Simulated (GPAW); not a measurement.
# HgSe (F-43m) in GPAW: settings compared, part 2 of 2

GPAW 26.7.0. Earlier steps stand in the parts before.

## (4) Band structure, PBE

Input file run.py:

```python
from ase.dft.bandgap import bandgap
from ase.io import read, write
from gpaw import GPAW

atoms = read('HgSe.xyz')

calc = GPAW(mode='fd',
            h=0.16,
            xc='PBE',
            kpts={'size': (6, 6, 6), 'gamma': True},
            occupations={'name': 'fermi-dirac', 'width': 0.05},
            nbands=18,
            convergence={'density': 1e-05, 'energy': 1e-05},
            maxiter=150,
            txt='gpaw.txt')
atoms.calc = calc
energy = atoms.get_potential_energy()
forces = atoms.get_forces()
calc.write('gs.gpw')
write('result.traj', atoms)
print(f'Energy: {energy:.6f} eV')
print('Forces (eV/A):')
print(forces.round(4))
print('Fermi level:', round(calc.get_fermi_level(), 4), 'eV')
print(f'Gap: {bandgap(calc)[0]:.4f} eV, direct: {bandgap(calc, direct=True)[0]:.4f} eV')

path = atoms.cell.bandpath('GXWKGLUWLK,UX', npoints=100, eps=1e-4)
bs_calc = calc.fixed_density(kpts=path, symmetry='off', nbands=30,
                             convergence={'bands': 'CBM+6.0', 'eigenstates': 1e-6}, txt='bands.txt')
bs = bs_calc.band_structure()
bs.write('bs.json')
print(f'Gap on the path: {bandgap(bs_calc)[0]:.4f} eV')
```

Input file HgSe.xyz:

```xyz
2
Lattice="0.0000000000 3.0390000000 3.0390000000 3.0390000000 0.0000000000 3.0390000000 3.0390000000 3.0390000000 0.0000000000" Properties=species:S:1:pos:R:3 pbc="T T T"
Hg     0.0000000000      0.0000000000      0.0000000000
Se     4.5585000000      4.5585000000      4.5585000000
```

Potentials or basis: GPAW PAW data sets (gpaw-data 1.2.1), fd.

The run is started by

```sh
$ OMP_NUM_THREADS=1 python run.py
```

gpaw.txt:

```text
__  _  _
 | _ |_)|_||  |
 |__||  | ||/\| - 26.7.0

Input parameters:
  mode=FD(),
  convergence={'density': 1e-05, 'energy': 1e-05},
  h=0.16,
  kpts=MonkhorstPack(size=(6, 6, 6), gamma=True),
  maxiter=150,
  nbands=18,
  occupations=Occupations(name='fermi-dirac', width=0.05),
  xc=XC(name='PBE')

Diagonalizing LCAO Hamiltonian
Converting LCAO to fd mode

                     Se

       Hg

Atoms  # Å, Bohr magnetons
|   | symbol |        x |        y |        z |    initial magnetic moments |
|---|--------|----------|----------|----------|-----------------------------|
| 0 |     Hg | 0.000000 | 0.000000 | 0.000000 | ( 0.0000,  0.0000,  0.0000) |
| 1 |     Se | 4.558500 | 4.558500 | 4.558500 | ( 0.0000,  0.0000,  0.0000) |

Unit cell  # Å
| periodic |        x |        y |        z |  lengths |    angles |
|----------|----------|----------|----------|----------|-----------|
|      yes | 0.000000 | 3.039000 | 3.039000 | 4.297795 | 60.000000 |
|      yes | 3.039000 | 0.000000 | 3.039000 | 4.297795 | 60.000000 |
|      yes | 3.039000 | 3.039000 | 0.000000 | 4.297795 | 60.000000 |

Number of symmetries: 24
Symmetry operations  # r_c * U_cc + t_c -> r_c
|    | kind |            matrix            |
|----|------|------------------------------|
|  0 |  E   |  1, 0, 0,  0, 1, 0,  0, 0, 1 |
|  1 |  σ   |  1, 0, 0,  0, 0, 1,  0, 1, 0 |
|  2 |  σ   |  1, 0,-1,  0, 1,-1,  0, 0,-1 |
|  3 |  C3  |  1, 0,-1,  0, 0,-1,  0, 1,-1 |
|  4 |  C3  |  1,-1, 0,  0,-1, 1,  0,-1, 0 |
|  5 |  σ   |  1,-1, 0,  0,-1, 0,  0,-1, 1 |
|  6 |  σ   |  0, 1, 0,  1, 0, 0,  0, 0, 1 |
[... 146 lines left out ...]
- Maximum [total energy] change in last 3 cyles: 1e-05 eV / valence electron
- Maximum integral of absolute [eigenst]ate change: 4e-08 eV^2 / valence electron
maximum number of iterations: 150

SCF iterations
|iter     | |      energy | eigst |  dens |
|---------|-|-------------|-------|-------|
|iter:   1| |   -4.975662 | +0.38 |       |
|iter:   2| |   -4.941794 | -1.16 | -1.37 |
|iter:   3| |   -4.788776 | -1.21 | -1.41 |
|iter:   4| |   -4.804690 | -2.12 | -1.94 |
|iter:   5| |   -4.811412 | -2.50 | -2.31 |
|iter:   6| |   -4.811574 | -3.79 | -3.37 |
|iter:   7| |   -4.811650c| -4.10 | -3.73 |
|iter:   8| |   -4.811655c| -5.26 | -4.41 |
|iter:   9| |   -4.811655c| -5.81 | -4.66 |
|iter:  10| |   -4.811656c| -6.81 | -5.29c|
|iter:  11| |   -4.811656c| -7.48c| -5.64c|

Converged in 11 steps
Energy contributions relative to reference atoms: (reference = -599259.310858)

Energy contributions:
  Kinetic:          35.215492
  Coulomb:         -29.501619
  Zero:             -2.148658
  External:          0.000000
  Xc:               -8.376373
  Entropy:          -0.000994
  Spinorbit:         0.000000
  ----------------------------
  Free energy:      -4.812152
  Extrapolated:     -4.811656

dipole moment: (-17.461598, -17.461598, -17.461598)  # |e|*Ang

Fermi level: 4.509
Eigenvalues  # (at kpt = [0.000, 0.000, 0.000])
| band index |      eig [eV] | occ [0-2] |
|------------|---------------|-----------|
|          0 |       -58.583 |     2.000 |
|        ... |               |           |
|          5 |        -2.815 |     2.000 |
|          6 |        -2.814 |     2.000 |
|          7 |        -2.095 |     2.000 |
|          8 |        -2.095 |     2.000 |
|          9 |         3.656 |     2.000 |
|         10 |         4.471 |     1.364 |
|         11 |         4.472 |     1.354 |
|         12 |         4.472 |     1.354 |
|         13 |         9.980 |     0.000 |
|         14 |         9.981 |     0.000 |
|         15 |         9.981 |     0.000 |
|         16 |        13.115 |     0.000 |
|         17 |        16.333 |     0.000 |

No gap
No difference between direct/indirect transitions

Forces  # eV/Ang
|        x |        y |        z |
|----------|----------|----------|
|  0.00000 | -0.00000 | -0.00000 |  # Hg   0
| -0.00000 | -0.00000 | -0.00000 |  # Se   1

# Writing to gs.gpw (mode='')
```

stdout:

```text
Energy: -4.811656 eV
Forces (eV/A):
[[ 0. -0. -0.]
 [-0. -0. -0.]]
Fermi level: 4.509 eV
Gap: 0.0000 eV, direct: 0.0000 eV
Gap on the path: 0.0000 eV
```

bands.txt:

```text
Diagonalizing LCAO Hamiltonian
Converting LCAO to fd mode
convergence criteria:
- Maximum integral of absolute [eigenst]ate change: 1e-06 eV^2 / valence electron
maximum number of iterations: 150

SCF iterations
|iter     | |      energy | eigst |  dens |
|---------|-|-------------|-------|-------|
|iter:   1| |             | +0.67 |       |
[... 108 lines left out ...]
         [0.375     , 0.375     , 0.75      ],
         [0.625     , 0.25      , 0.625     ],
         [0.60416667, 0.20833333, 0.60416667],
         [0.58333333, 0.16666667, 0.58333333],
         [0.5625    , 0.125     , 0.5625    ],
         [0.54166667, 0.08333333, 0.54166667],
         [0.52083333, 0.04166667, 0.52083333],
         [0.5       , 0.        , 0.5       ]])),
  maxiter=150,
  nbands=30,
  occupations=Occupations(name='fermi-dirac', width=0.05),
  symmetry=Symmetry(point_group=False, time_reversal=False),
  xc=XC(name='PBE')
```

Results:

```yaml
Free_energy: -4.8122 eV
Band_gap_along_the_path: none (metal or under the smearing width)
```

Levels at the corners of the path, in eV from the Fermi level:
```
point  band 9  band 10  band 11  band 12  band 13  band 14  band 15  band 16
    Γ   -6.60    -0.85    -0.04    -0.04    -0.04     5.47     5.47     5.47
    X   -6.22    -5.09    -2.35    -2.35     2.84     2.96     8.44     9.84
    W   -5.97    -5.28    -2.79    -2.47     3.70     5.09     6.07     7.43
    K   -6.05    -5.24    -2.94    -1.93     2.98     4.48     7.93     8.20
    Γ   -6.60    -0.85    -0.04    -0.04    -0.04     5.47     5.47     5.47
    L   -6.26    -5.51    -1.02    -1.02     1.17     6.23     6.23     6.97
    U   -6.05    -5.24    -2.94    -1.93     2.98     4.48     7.93     8.20
    W   -5.97    -5.28    -2.79    -2.47     3.70     5.09     6.07     7.43
    L   -6.26    -5.51    -1.02    -1.02     1.17     6.23     6.23     6.97
    K   -6.05    -5.24    -2.94    -1.93     2.98     4.48     7.93     8.20
    U   -6.05    -5.24    -2.94    -1.93     2.98     4.48     7.93     8.20
    X   -6.22    -5.09    -2.35    -2.35     2.84     2.96     8.44     9.84
```

Caveat: the real-space grid adds noise to forces; spin-orbit coupling is left out, which moves the levels of the heavy elements.

## (5) Against experiment

Step 2. Measured bulk modulus of HgSe: 51.6 GPa (quoted in “The pseudo-binary mercury chalcogenide alloy HgSe0.7S0.3 at high pressure: a mechanism of the zinc blende/cinnabar reconstructive phase transition”, 2002, arxiv:cond-mat/0209548). This calculation gives 57 GPa (+9.6 %). The fit is for a static lattice scaled at fixed shape and fixed fractional positions.
